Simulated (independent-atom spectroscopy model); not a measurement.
## Microprobe k-ratios of YB₂Ir₃

Material: YB₂Ir₃, density 14.425 g/cm³ (from a cell in the Crystallography Open Database). Simulated microprobe data: single-scattering Monte Carlo (8000 tracks, Dirac elastic cross sections, Joy-Luo stopping), k-ratios against notional pure-element standards, absorption on the way out, no fluorescence or Coster-Kronig feeding. H to Be give no line. Absorption of lines under 1 keV comes from tables that are poor there, so their k-ratios are uncertain by tens of per cent; lines near an edge of the matrix are ill-defined too.

Beam 10 keV at normal incidence, take-off angle 40°.

```
 line  mass share (%)  k-ratio  k / mass fraction  escaping fraction  mean depth (nm)
 Y Lα            12.9    0.142               1.10               0.86               65
 B Kα             3.1   0.0258               0.82               0.26               78
Ir Mα            83.9    0.804               0.96               0.87               65
```

Run: 0.43 s of CPU time on 1 thread of Intel(R) Xeon(R) Processor @ 2.60GHz (shared host), peak memory 0.87 GiB. The time includes the standards where they had not yet been cached.
